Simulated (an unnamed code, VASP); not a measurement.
**ZnO (P6_3mc): VASP beside the unnamed code**

One calculation is typed for both programs; each brings its own data sets. How far apart do they land? Of the first pair: The structure shown is the end of the unnamed-code relaxation below.

Method: plane waves, with VASP 6.6.1 beside it; LDA, in the unnamed code.

## (1) The starting structure

The structure is hexagonal, space group P6_3mc (No. 186). Conventional cell: a = 3.187 Å, b = 3.187 Å, c = 5.154 Å, α = 90.00°, β = 90.00°, γ = 120.00°. Nearest to Zn lie 4 O at 1.94 to 1.95 Å. Nearest to O lie 4 Zn at 1.94 to 1.95 Å. Farther neighbours and most contacts between anions are not listed.

## (2) the unnamed code: relaxation, LDA

The unnamed code runs on its default PAW (the set named soft_2) files.

This run makes the geometry at which the two programs are then compared.

The input, input.yaml:

```yaml
crystal:
  lattice:
    - [9.56031259, 0.0, 0.0]
    - [-4.78015629, 8.27947357, 0.0]
    - [0.0, 0.0, 5.153601065]
  atoms:
    - { symbol: Zn, position: [0.111111111, 0.2222222223333, 0.500343507] }
    - { symbol: Zn, position: [0.2222222223333, 0.111111111, 0.000343507] }
    - { symbol: O, position: [0.2222222223333, 0.111111111, 0.378666493] }
    - { symbol: O, position: [0.111111111, 0.2222222223333, 0.878666493] }
    - { symbol: Zn, position: [0.111111111, 0.5555555556667, 0.500343507] }
    - { symbol: Zn, position: [0.2222222223333, 0.4444444443333, 0.000343507] }
    - { symbol: O, position: [0.2222222223333, 0.4444444443333, 0.378666493] }
    - { symbol: O, position: [0.111111111, 0.5555555556667, 0.878666493] }
    - { symbol: Zn, position: [0.111111111, 0.888888889, 0.500343507] }
    - { symbol: Zn, position: [0.2222222223333, 0.7777777776667, 0.000343507] }
    - { symbol: O, position: [0.2222222223333, 0.7777777776667, 0.378666493] }
    - { symbol: O, position: [0.111111111, 0.888888889, 0.878666493] }
    - { symbol: Zn, position: [0.4444444443333, 0.2222222223333, 0.500343507] }
    - { symbol: Zn, position: [0.5555555556667, 0.111111111, 0.000343507] }
    - { symbol: O, position: [0.5555555556667, 0.111111111, 0.378666493] }
    - { symbol: O, position: [0.4444444443333, 0.2222222223333, 0.878666493] }
    - { symbol: Zn, position: [0.4444444443333, 0.5555555556667, 0.500343507] }
    - { symbol: Zn, position: [0.5555555556667, 0.4444444443333, 0.000343507] }
    - { symbol: O, position: [0.5555555556667, 0.4444444443333, 0.378666493] }
    - { symbol: O, position: [0.4444444443333, 0.5555555556667, 0.878666493] }
    - { symbol: Zn, position: [0.4444444443333, 0.888888889, 0.500343507] }
    - { symbol: Zn, position: [0.5555555556667, 0.7777777776667, 0.000343507] }
    - { symbol: O, position: [0.5555555556667, 0.7777777776667, 0.378666493] }
    - { symbol: O, position: [0.4444444443333, 0.888888889, 0.878666493] }
    - { symbol: Zn, position: [0.7777777776667, 0.2222222223333, 0.500343507] }
    - { symbol: Zn, position: [0.888888889, 0.111111111, 0.000343507] }
    - { symbol: O, position: [0.888888889, 0.111111111, 0.378666493] }
    - { symbol: O, position: [0.7777777776667, 0.2222222223333, 0.878666493] }
    - { symbol: Zn, position: [0.7777777776667, 0.5555555556667, 0.500343507] }
    - { symbol: Zn, position: [0.888888889, 0.4444444443333, 0.000343507] }
    - { symbol: O, position: [0.888888889, 0.4444444443333, 0.378666493] }
    - { symbol: O, position: [0.7777777776667, 0.5555555556667, 0.878666493] }
    - { symbol: Zn, position: [0.7777777776667, 0.888888889, 0.500343507] }
    - { symbol: Zn, position: [0.888888889, 0.7777777776667, 0.000343507] }
    - { symbol: O, position: [0.888888889, 0.7777777776667, 0.378666493] }
    - { symbol: O, position: [0.7777777776667, 0.888888889, 0.878666493] }
basis:
  ecutwfc: 420.0
  ecutrho_ratio: 4
  xc_grid: 2
  fft_grid_basis: typed
  precision: f64
kpoints:
  mp_grid: { grid: [1, 1, 2], shift: [0.25, 0.25, 0.25] }
hamiltonian:
  xc: lda
  pseudopotentials: { kind: paw }
scf:
  max_iter: 120
  self_checks: high
  occupations: { method: fixed }
relax:
  f_tol: 0.02
  max_steps: 80
output:
  forces: true
checkpoint:
  write: "../host.relax.run"
  compress: false
  write_wavefunctions: true
  write_every: 100000
```

Started as:

```console
$ dft run input.yaml --threads 4 --pin off --max-ram 7536MiB --backend cpu --events-out ev --progress --plain --runs-dir out
```

Numbers of over 12 decimals in the logs are rounded to 6 here.

The log of the run:

```text
Warning: crystal.symmetry: narrowed to the stabiliser of the k-point mesh — unitary ops 108 → 18; excluded 90 operations that carry the 1×1×2 mesh (shift [0.25, 0.25, 0.25]) neither onto itself nor onto its reverse (the run samples exactly the mesh kpoints.mp_grid names, as under crystal.symmetry.detect: false, and its converged state has the mesh's symmetry, not the crystal's; ε∞, the Born charges and the force cons [...]
Engine: dft, aarch64-unknown-linux-gnu
Pseudopotentials: kind: paw
Pseudopotential: Zn, paw, valence charge 12, recommended cutoff 420 eV (normal), Zn.paw
Pseudopotential: O, paw, valence charge 6, recommended cutoff 420 eV (normal), O.paw
Functional definition: SPW92
  exchange = slater_x
  correlation = pw_c
Crystal: 36 atoms, lattice volume = 407.930 Å³
Basis set: ecut = 420 eV, 7925 PW (Γ), exchange–correlation on 128×128×72 points (8 copies of the dense FFT grid, shifted against one another)
Bands: 198, of which v1, the nominal top of the filled ones, is band 162 counted from 1 (161 counted from 0)
Symmetry: 18 space group operations
k-points: 2
Non-local potential: Zn, projectors of the file, l = 0: 2, l = 1: 2, l = 2: 3, l = 3: 1
Non-local potential: O, projectors of the file, l = 0: 2, l = 1: 2, l = 2: 1
PAW form: soft (Blöchl's): semilocal exchange-correlation on the pseudo side does not see the compensation charge
PAW frozen core: Zn, regenerated for the run's functional, and the local potential with it (the file was generated under x = pbe(κ = 0.804, μ = 0.219515), c = pbe(β = 0.066725))
PAW frozen core: O, regenerated for the run's functional, and the local potential with it (the file was generated under x = pbe(κ = 0.804, μ = 0.219515), c = pbe(β = 0.066725))
PAW one-centre angular grid: Zn, 590 points (default); XC on 64 Gauss nodes
PAW one-centre angular grid: O, 110 points (default); XC on 64 Gauss nodes
Initial density: superposition of atomic densities (neutral atoms: chi_scale 0, normalization atom), corrected by the library's trained network
Initial wavefunctions: pseudopotential atomic-orbital guess
Functional: x = slater, c = lda
SCF iter   1: F=—  HF=-68436.141539 eV  |F-HF|=—  |Δ(HF+E_count)|=         —  Δρ=1.95e-2  dr2=1.30e0  ethr=1.77e-3  ⟨swp⟩=5.0  Hψ=1485  notcnv=0  defer=66
preconditioner: auto → Resta (q_TF=auto, 2.626 Å⁻¹)  ε∞=7.6  [insulator: Δε(μ)=2.322 eV  Ē_g=12.844 eV  n_scr=124 (ndim 8)  ℏωp=33.1 eV  f_vac=0.029  ε∞_Penn≈7.6]
SCF iter   2: F=—  HF=-68435.792861 eV  |F-HF|=—  |Δ(HF+E_count)|=   3.49e-1  Δρ=3.96e-3  dr2=2.56e-2  ethr=4.01e-4  ⟨swp⟩=2.5  Hψ=737  notcnv=0  defer=66
SCF iter   3: F=—  HF=-68435.786002 eV  |F-HF|=—  |Δ(HF+E_count)|=   6.86e-3  Δρ=2.24e-3  dr2=1.13e-2  ethr=7.91e-6  ⟨swp⟩=3.0  Hψ=642  notcnv=0  defer=66
SCF iter   4: F=—  HF=-68435.783065 eV  |F-HF|=—  |Δ(HF+E_count)|=   2.94e-3  Δρ=7.52e-4  dr2=1.33e-3  ethr=3.48e-6  ⟨swp⟩=2.0  Hψ=627  notcnv=0  defer=66
SCF iter   5: F=—  HF=-68435.782321 eV  |F-HF|=—  |Δ(HF+E_count)|=   7.43e-4  Δρ=1.98e-4  dr2=1.33e-4  ethr=4.11e-7  ⟨swp⟩=2.0  Hψ=621  notcnv=0  defer=63
SCF iter   6: F=-68435.782372 eV  HF=-68435.782372 eV  |F-HF|=1.58e-7  |Δ(HF+E_count)|=   5.09e-5  Δρ=3.40e-5  dr2=3.33e-6  ethr=3.09e-9  ⟨swp⟩=3.0  Hψ=1565  notcnv=0
SCF 1 converged in 6 iterations: F = -68435.782372 eV  dr2 = 3.33e-6
  greatest PAW one-centre occupation: 0.988 electrons in one spin orbital (limit 2), on the Zn atom at site 32 (counted from 0), in its partial waves of l = 2
relax step   1: F+E_penalty+E_count = -68435.78237229 eV  Δ(F+E_penalty+E_count) = +0.000e0 eV  max|allowed force component| = 9.436e-3 eV/Å  Δτ_max = 0.0000 Å  (6 SCF iters, dr2 threshold 1.00e-5 eV, accepted)
Initial density: handed on by an earlier stage of this run
Initial wavefunctions: those handed on with the density
iter 1 solved again at ethr=1.03e-9 eV; its pass at ethr=3.10e-3 eV (dr2=3.33e-6 eV) is discarded
SCF iter   1: F=—  HF=-68435.782372 eV  |F-HF|=—  |Δ(HF+E_count)|=         —  Δρ=3.40e-5  dr2=3.33e-6  ethr=1.03e-9  ⟨swp⟩=1.0  Hψ=1005  notcnv=0  defer=63
preconditioner: auto → Resta (q_TF=auto, 2.626 Å⁻¹)  ε∞=7.6  [insulator: Δε(μ)=2.429 eV  Ē_g=12.900 eV  n_scr=124 (ndim 8)  ℏωp=33.1 eV  f_vac=0.025  ε∞_Penn≈7.6]
SCF iter   2: F=—  HF=-68435.782373 eV  |F-HF|=—  |Δ(HF+E_count)|=   4.38e-7  Δρ=1.66e-5  dr2=1.25e-6  ethr=1.03e-9  ⟨swp⟩=2.0  Hψ=556  notcnv=0  defer=63
[...]
Σ components = -68435.782373   (vs F -68435.782373, Δ=0.00e0)
--- Forces (eV/Å), atoms counted from 1 ---
  atom   1  Zn    -0.00941673     0.00530893    -0.00717026
  atom   2  Zn     0.00930604    -0.00550067    -0.00717026
  atom   3  O      0.00150098    -0.00073879     0.00717443
  atom   4  O     -0.00139029     0.00093049     0.00717443
  atom   5  Zn    -0.00941673     0.00530893    -0.00717026
  atom   6  Zn     0.00930604    -0.00550067    -0.00717026
  atom   7  O      0.00150098    -0.00073879     0.00717443
  atom   8  O     -0.00139029     0.00093049     0.00717443
  atom   9  Zn    -0.00941673     0.00530893    -0.00717026
  atom  10  Zn     0.00930604    -0.00550067    -0.00717026
  atom  11  O      0.00150098    -0.00073879     0.00717443
  atom  12  O     -0.00139029     0.00093049     0.00717443
  atom  13  Zn    -0.00941673     0.00530893    -0.00717026
  atom  14  Zn     0.00930604    -0.00550067    -0.00717026
  atom  15  O      0.00150098    -0.00073879     0.00717443
  atom  16  O     -0.00139029     0.00093049     0.00717443
  atom  17  Zn    -0.00941673     0.00530893    -0.00717026
  atom  18  Zn     0.00930604    -0.00550067    -0.00717026
  atom  19  O      0.00150098    -0.00073879     0.00717443
  atom  20  O     -0.00139029     0.00093049     0.00717443
  atom  21  Zn    -0.00941673     0.00530893    -0.00717026
  atom  22  Zn     0.00930604    -0.00550067    -0.00717026
  atom  23  O      0.00150098    -0.00073879     0.00717443
  atom  24  O     -0.00139029     0.00093049     0.00717443
[...]
atom  29  Zn    -0.00941673     0.00530893    -0.00717026
  atom  30  Zn     0.00930604    -0.00550067    -0.00717026
  atom  31  O      0.00150098    -0.00073879     0.00717443
  atom  32  O     -0.00139029     0.00093049     0.00717443
  atom  33  Zn    -0.00941673     0.00530893    -0.00717026
  atom  34  Zn     0.00930604    -0.00550067    -0.00717026
  atom  35  O      0.00150098    -0.00073879     0.00717443
  atom  36  O     -0.00139029     0.00093049     0.00717443
  max |Σ_I F_I| component: 7.50e-5 eV/Å
--- Band table (eV) ---
  k-point 0: bands = [... 158 lower, 7.0882, 7.0882, 7.2281, 7.3132, 9.7419, 10.5964, 10.5964, 12.4669, ... 32 higher]
  k-point 1: bands = [... 158 lower, 6.7837, 6.7837, 6.8449, 7.0483, 10.8756, 11.4846, 11.4846, 12.3358, ... 32 higher]
--- Relaxed structure (2 steps of the walk, 2 accepted, 0 SCFs on fresh bases) ---
  F+E_penalty+E_count = -68435.78237318 eV   max|allowed force component| = 9.417e-3 eV/Å
  atoms:
    - { symbol: Zn, position: [0.111111, 0.222222, 0.500344] }
    - { symbol: Zn, position: [0.222222, 0.111111, 0.000343507] }
    - { symbol: O, position: [0.222222, 0.111111, 0.378666] }
    - { symbol: O, position: [0.111111, 0.222222, 0.878666493] }
    - { symbol: Zn, position: [0.111111, 0.555556, 0.500344] }
    - { symbol: Zn, position: [0.222222, 0.444444, 0.000343507] }
    - { symbol: O, position: [0.222222, 0.444444, 0.378666] }
    - { symbol: O, position: [0.111111, 0.555556, 0.878666493] }
    - { symbol: Zn, position: [0.111111, 0.888889, 0.500344] }
    - { symbol: Zn, position: [0.222222, 0.777778, 0.000343507] }
    - { symbol: O, position: [0.222222, 0.777778, 0.378666] }
    - { symbol: O, position: [0.111111, 0.888889, 0.878666493] }
    - { symbol: Zn, position: [0.444444, 0.222222, 0.500344] }
    - { symbol: Zn, position: [0.555556, 0.111111, 0.000343507] }
    - { symbol: O, position: [0.555556, 0.111111, 0.378666] }
    - { symbol: O, position: [0.444444, 0.222222, 0.878666493] }
    - { symbol: Zn, position: [0.444444, 0.555556, 0.500344] }
    - { symbol: Zn, position: [0.555556, 0.444444, 0.000343507] }
    - { symbol: O, position: [0.555556, 0.444444, 0.378666] }
    - { symbol: O, position: [0.444444, 0.555556, 0.878666493] }
    - { symbol: Zn, position: [0.444444, 0.888889, 0.500344] }
    - { symbol: Zn, position: [0.555556, 0.777778, 0.000343507] }
    - { symbol: O, position: [0.555556, 0.777778, 0.378666] }
    - { symbol: O, position: [0.444444, 0.888889, 0.878666493] }
    - { symbol: Zn, position: [0.777778, 0.222222, 0.500344] }
    - { symbol: Zn, position: [0.888889, 0.111111, 0.000343507] }
    - { symbol: O, position: [0.888889, 0.111111, 0.378666] }
    - { symbol: O, position: [0.777778, 0.222222, 0.878666493] }
    - { symbol: Zn, position: [0.777778, 0.555556, 0.500344] }
    - { symbol: Zn, position: [0.888889, 0.444444, 0.000343507] }
    - { symbol: O, position: [0.888889, 0.444444, 0.378666] }
    - { symbol: O, position: [0.777778, 0.555556, 0.878666493] }
    - { symbol: Zn, position: [0.777778, 0.888889, 0.500344] }
    - { symbol: Zn, position: [0.888889, 0.777778, 0.000343507] }
    - { symbol: O, position: [0.888889, 0.777778, 0.378666] }
    - { symbol: O, position: [0.777778, 0.888889, 0.878666493] }
```

Elapsed: 18 s, on 4 threads of Arm Neoverse V1, shared host; peak memory 1.1 GiB.

In the SCF lines HF is the Harris–Foulkes energy and dr2 the Hartree energy of the density residual, in eV; the loop may stop once dr2 is under the threshold and the program's other checks hold. Hψ counts applications of the Hamiltonian.

## (3) VASP: single point, LDA, pair 1

The same cell, functional (in two slightly different forms) and mesh now go to VASP, with its own data sets.

Lines of VASP's logs that name or quote its potential files are left out.

The input, INCAR:

```
SYSTEM = ZnO
PREC = Accurate
ENCUT = 520
EDIFF = 1E-06
NELM = 120
ISMEAR = 0
SIGMA = 0.01
LREAL = Auto
ALGO = Normal
GGA = PW92
NBANDS = 192
LORBIT = 11
LWAVE = .FALSE.
LCHARG = .FALSE.
ISIF = 2
ISYM = 2
LASPH = .TRUE.
GGA_COMPAT = .FALSE.
EFERMI = MIDGAP
KPAR = 2
```

The input, POSCAR:

```
ZnO
1.0
    9.5603125894     -0.0000000029      0.0000000000
   -4.7801562922      8.2794735720      0.0000000000
    0.0000000000      0.0000000000      5.1536010650
Zn O
18 18
Direct
    0.1111111111      0.2222222222      0.5003435070
    0.2222222222      0.1111111111      0.0003435070
    0.1111111111      0.5555555555      0.5003435070
    0.2222222222      0.4444444444      0.0003435070
    0.1111111111      0.8888888889      0.5003435070
    0.2222222222      0.7777777777      0.0003435070
    0.4444444444      0.2222222222      0.5003435070
    0.5555555555      0.1111111111      0.0003435070
    0.4444444444      0.5555555555      0.5003435070
    0.5555555555      0.4444444444      0.0003435070
    0.4444444444      0.8888888889      0.5003435070
    0.5555555555      0.7777777777      0.0003435070
    0.7777777777      0.2222222222      0.5003435070
    0.8888888889      0.1111111111      0.0003435070
    0.7777777777      0.5555555555      0.5003435070
    0.8888888889      0.4444444444      0.0003435070
    0.7777777777      0.8888888889      0.5003435070
    0.8888888889      0.7777777777      0.0003435070
    0.2222222222      0.1111111111      0.3786664930
    0.1111111111      0.2222222222      0.8786664930
    0.2222222222      0.4444444444      0.3786664930
    0.1111111111      0.5555555555      0.8786664930
    0.2222222222      0.7777777777      0.3786664930
    0.1111111111      0.8888888889      0.8786664930
    0.5555555555      0.1111111111      0.3786664930
    0.4444444444      0.2222222222      0.8786664930
    0.5555555555      0.4444444444      0.3786664930
    0.4444444444      0.5555555555      0.8786664930
    0.5555555555      0.7777777777      0.3786664930
    0.4444444444      0.8888888889      0.8786664930
    0.8888888889      0.1111111111      0.3786664930
    0.7777777777      0.2222222222      0.8786664930
    0.8888888889      0.4444444444      0.3786664930
    0.7777777777      0.5555555555      0.8786664930
    0.8888888889      0.7777777777      0.3786664930
    0.7777777777      0.8888888889      0.8786664930
```

The input, KPOINTS:

```
Points of the shifted mesh
2
Reciprocal
 0.2500000000  0.2500000000  0.1250000000 1
 0.2500000000  0.2500000000  0.6250000000 1
```

The projector-augmented-wave data sets are Zn and O (LDA family, release 64).

Started as:

```console
$ mpirun -np 8 vasp_std
```

The log of the run:

```text
[banner, memory and clock lines left out]
running    8 mpi-ranks, on    1 nodes
[...]
|                                                                             |
|           W    W    AA    RRRRR   N    N  II  N    N   GGGG   !!!           |
|           W    W   A  A   R    R  NN   N  II  NN   N  G    G  !!!           |
|           W    W  A    A  R    R  N N  N  II  N N  N  G       !!!           |
|           W WW W  AAAAAA  RRRRR   N  N N  II  N  N N  G  GGG   !            |
|           WW  WW  A    A  R   R   N   NN  II  N   NN  G    G                |
|           W    W  A    A  R    R  N    N  II  N    N   GGGG   !!!           |
|                                                                             |
|     For optimal performance we recommend to set                             |
|       NCORE = 2 up to number-of-cores-per-socket                            |
|     NCORE specifies how many cores store one orbital (NPAR=cpu/NCORE).      |
|     This setting can greatly improve the performance of VASP for DFT.       |
[...]
|                                                                             |
|     You enforced a specific xc type in the INCAR file but a different       |
|     [... a line on the potential file left out ...]
|     I HOPE YOU KNOW WHAT YOU ARE DOING!                                     |
|                                                                             |

 LDA part: xc-table for (Slater(with rela. corr.)+PW92), standard interpolation
 POSCAR, INCAR and KPOINTS ok, starting setup
[...]
entering main loop
       N       E                     dE             d eps       ncg     rms          rms(c)
DAV:   1     0.462937806673E+04    0.46294E+04   -0.13979E+05   768   0.250E+03
DAV:   2     0.903086090066E+03   -0.37263E+04   -0.35479E+04   768   0.695E+02
DAV:   3    -0.932658876970E+02   -0.99635E+03   -0.95108E+03   808   0.282E+02
DAV:   4    -0.215285299435E+03   -0.12202E+03   -0.12040E+03   856   0.105E+02
[...]
DAV:  15    -0.190881058898E+03    0.26079E-04   -0.16012E-04   960   0.579E-02    0.129E-02
DAV:  16    -0.190881057729E+03    0.11687E-05   -0.14405E-05   888   0.317E-02    0.383E-03
DAV:  17    -0.190881057500E+03    0.22943E-06   -0.14643E-06   504   0.504E-03
   1 F= -.19088106E+03 E0= -.19088106E+03  d E =0.000000E+00
```

OUTCAR, selected parts (step 3):

```text
  Total        2.1733638      2.1733638      3.1823137     -0.0000000      0.0000000      0.0000000
  in kB        8.5360587      8.5360587     12.4987895     -0.0000000      0.0000000      0.0000000
  external PRESSURE =       9.8569690 kB  Pullay stress =       0.0000000 kB

 POSITION                                       TOTAL-FORCE (eV/Angst)
 -----------------------------------------------------------------------------------
      0.00000      1.83988      2.57857        -0.000000     -0.000000     -0.000868
      1.59339      0.91994      0.00177        -0.000000     -0.000000     -0.000868
     -1.59339      4.59971      2.57857        -0.000000     -0.000000     -0.000868
      0.00000      3.67977      0.00177        -0.000000     -0.000000     -0.000868
     -3.18677      7.35953      2.57857        -0.000000     -0.000000     -0.000868
     -1.59339      6.43959      0.00177        -0.000000     -0.000000     -0.000868
      3.18677      1.83988      2.57857        -0.000000     -0.000000     -0.000868
      4.78016      0.91994      0.00177        -0.000000     -0.000000     -0.000868
      1.59339      4.59971      2.57857        -0.000000     -0.000000     -0.000868
      3.18677      3.67977      0.00177        -0.000000     -0.000000     -0.000868
      0.00000      7.35953      2.57857        -0.000000     -0.000000     -0.000868
      1.59339      6.43959      0.00177        -0.000000     -0.000000     -0.000868
      6.37354      1.83988      2.57857        -0.000000     -0.000000     -0.000868
      7.96693      0.91994      0.00177        -0.000000     -0.000000     -0.000868
[...]
-----------------------------------------------------------------------------------
    total drift:                                0.000009      0.000015     -0.146522

  FREE ENERGIE OF THE ION-ELECTRON SYSTEM (eV)
  ---------------------------------------------------
  free  energy   TOTEN  =      -190.8810575000 eV

  energy  without entropy=     -190.8810575000  energy(sigma->0) =     -190.88105750

[... 3 further parts left out ...]
[key lines of the parts left out:]
E-fermi :   2.3478
```

The gap is read on the k-mesh alone, so it is an upper bound where the band edges lie off the mesh.

## (4) Comparison

Known differences besides the potentials themselves: fixed occupations in the unnamed code, narrow Gaussian smearing in VASP; the cutoff is 420 eV in the unnamed code and 520 eV in VASP (PREC = Accurate, projectors in real space); VASP's log shows a relativistic correction to its local exchange, the unnamed code's none. Total energies have different zeros and are not compared.

Both answers:

| quantity | unnamed code | VASP | difference |
| --- | --- | --- | --- |
| gap on the k mesh (eV) | 2.429 | 2.448 | -0.019 |

The largest component of a force difference here is 9 meV/Å. A gap on the mesh is an upper bound, since the band edges may lie between its points.

(Part 1 of 2 ends here.)

[Lines on the potential files, build, host, timing and source positions are cut from VASP's logs without a mark.]

[Logs are printed without paths, hosts, clocks, repeated set-up lines and the standing remarks that a program may print on its own settings, such as how far it seeks lower states.]

[Hosts, paths, dates, database ids (printed as entryN), source tags and the programs' standing remarks are cut or masked in the printed files.]

[VASP runs that did not converge can be left out without a line of their own.]
